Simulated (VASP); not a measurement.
# SiS2 (I-42d) in VASP: further runs, part 2 of 2

VASP 6.6.1. The steps go on from the part before.

### 5 Single point, r2SCAN

INCAR

```
SYSTEM = SiS2
PREC = Accurate ; ENCUT = 460
EDIFF = 1E-6 ; ISMEAR = 0
SIGMA = 0.05 ; LREAL = Auto
LASPH = .TRUE. ; NELM = 100
ALGO = Normal ; ISIF = 2
LWAVE = .FALSE. ; LCHARG = .FALSE.
METAGGA = R2SCAN ; LMIXTAU = .TRUE.
ADDGRID = .FALSE.
```

KPOINTS

```
Automatic mesh
0
G
  4 4 4
  0 0 0
```

POSCAR

```
SiS2
1.0
   -2.7796146958      2.7796146958      4.3369798791
    2.7796146958     -2.7796146958      4.3369798791
    2.7796146958      2.7796146958     -4.3369798791
S Si
4 2
Direct
    0.6525810000      0.6317180000      0.5363740000
    0.3806210000      0.9097170000      0.0530570000
    0.8524550000      0.3049460000      0.9274980000
    0.0943080000      0.1160910000      0.4721760000
   -0.0045980000      0.0174430000      0.0215570000
    0.7224980000      0.2493950000      0.4768160000
```

Potentials or basis: VASP PAW PBE potentials, release 64 (S, Si).

Launch:

```
> cat potpaw_PBE.64/S/POTCAR potpaw_PBE.64/Si/POTCAR > POTCAR
> mpirun -np 1 vasp_std > vasp.out
```

OUTCAR:

```text
SYSTEM = SiS2
   PREC = Accurate
   ENCUT = 460
   EDIFF = 1E-6
   ISMEAR = 0
   LREAL = Auto
   LASPH = .TRUE.
   NELM = 100
   ISIF = 2
   METAGGA = R2SCAN

 Found     36 irreducible k-points:

 Following reciprocal coordinates:
            Coordinates               Weight
  0.000000  0.000000  0.000000      1.000000
  0.250000  0.000000 -0.000000      2.000000
  0.000000  0.250000 -0.000000      2.000000
  0.000000  0.250000 -0.250000      2.000000
  0.250000  0.000000 -0.250000      2.000000
  0.500000  0.000000 -0.000000      1.000000
   k-points           NKPTS =     36   k-points in BZ     NKDIM =     36   number of bands    NBANDS=     20
   number of dos      NEDOS =    301   number of ions     NIONS =      6
   total plane-waves  NPLWV =  74088
   dimension x,y,z NGX =    42 NGY =   42 NGZ =   42
   dimension x,y,z NGXF=    84 NGYF=   84 NGZF=   84
   ions per type =               4   2
   NGX,Y,Z   is equivalent  to a cutoff of  11.93, 11.93, 11.93 a.u.
   NGXF,Y,Z  is equivalent  to a cutoff of  23.86, 23.86, 23.86 a.u.
 SYSTEM =  SiS2
   PREC   = accura    normal or accurate (medium, high low for compatibility)
   ISTART =      0    job   : 0-new  1-cont  2-samecut
   ICHARG =      2    charge: 1-file 2-atom 10-const
[... 61 lines left out ...]
 Fermi energy:         2.5416851792

 k-point     1 :       0.0000    0.0000    0.0000
  band No.  band energies     occupation
      1     -12.5402      2.00000
      2     -10.1534      2.00000
      3      -9.9376      2.00000
      4      -9.5383      2.00000
      5      -6.3602      2.00000
      6      -2.8234      2.00000
[... 127 lines left out ...]
     19       7.5945      0.00000
     20       7.8544      0.00000

 [... further k-points ...]

------------------------ aborting loop because EDIFF is reached ----------------------------------------

  FORCE on cell =-STRESS in cart. coord.  units (eV):
  Direction    XX          YY          ZZ          XY          YZ          ZX
  --------------------------------------------------------------------------------------
  -------------------------------------------------------------------------------------
  Total        2.8471503      1.3931132      1.9102588      1.9382433     -0.9155194      1.8512485
  in kB       34.0333248     16.6525367     22.8342207     23.1687331    -10.9436337     22.1288430
  external PRESSURE =      24.5066941 kB  Pullay stress =       0.0000000 kB

 VOLUME and BASIS-vectors are now :
 -----------------------------------------------------------------------------
  energy-cutoff  :      460.00
  volume of cell :      134.03
      direct lattice vectors                 reciprocal lattice vectors
    -2.779614696  2.779614696  4.336979879     0.000000000  0.179881046  0.115287600
     2.779614696 -2.779614696  4.336979879     0.179881046  0.000000000  0.115287600
     2.779614696  2.779614696 -4.336979879     0.179881046  0.179881046  0.000000000

 POSITION                                       TOTAL-FORCE (eV/Angst)
 -----------------------------------------------------------------------------------
      1.43292      1.54890      3.24374         0.012509      0.250225     -0.049991
      1.61816     -1.32321      5.36606        -0.931518     -1.732697     -1.019024
      1.05622      4.09995      0.99708         2.102640     -0.563735      0.730174
      1.37302      1.25192     -1.13532         0.833835     -0.816793     -0.338045
     -2.65843      2.77827      4.29920        -2.056565      0.986077     -0.428167
      0.01032      2.64041      2.14714         0.039098      1.876923      1.105054
 -----------------------------------------------------------------------------------
    total drift:                               -0.005819      0.004461     -0.005292

  FREE ENERGIE OF THE ION-ELECTRON SYSTEM (eV)
  ---------------------------------------------------
  free  energy   TOTEN  =       -53.5579456654 eV

  energy  without entropy=      -53.5579456654  energy(sigma->0) =      -53.55794567
```

stdout:

```text
POSCAR found type information on POSCAR S Si
 POSCAR found :  2 types and       6 ions
 scaLAPACK will be used
 -----------------------------------------------------------------------------
|                                                                             |
|                                                                             |
|     You have a (more or less) 'small supercell' and for smaller cells       |
|     it is recommended to use the reciprocal-space projection scheme!        |
|     The real-space optimization is not efficient for small cells and it     |
|     is also less accurate ...                                               |
|     Therefore, set LREAL=.FALSE. in the INCAR file.                         |
|                                                                             |
 -----------------------------------------------------------------------------

 -----------------------------------------------------------------------------
|                                                                             |
|                                                                             |
|     You enforced a specific xc type in the INCAR file but a different       |
|     I HOPE YOU KNOW WHAT YOU ARE DOING!                                     |
|                                                                             |
 -----------------------------------------------------------------------------

 LDA part: xc-table for (None), standard interpolation
 POSCAR, INCAR and KPOINTS ok, starting setup
 FFT: planning ... GRIDC
 FFT: planning ... GRID_SOFT
 FFT: planning ... GRID
 WAVECAR not read
 entering main loop
```

Run time: 3.7 min. Hardware: 1 thread of Intel Xeon 6975P-C (Granite Rapids), shared host; peak memory 0.27 GiB.

The run converged, but some of its settings lie outside the range that counts as converged, so its numbers aren't taken as properties of the crystal.

What came out:

```
Free energy            : -53.5579 eV
Pressure               : 2.5 GPa
Largest force          : 2.321 eV/Å
Band gap on the k mesh : 3.61 eV, indirect (least direct gap 3.63 eV)
```

Caveat: the PAW data sets were made with another functional, which shifts forces and pressure a little.
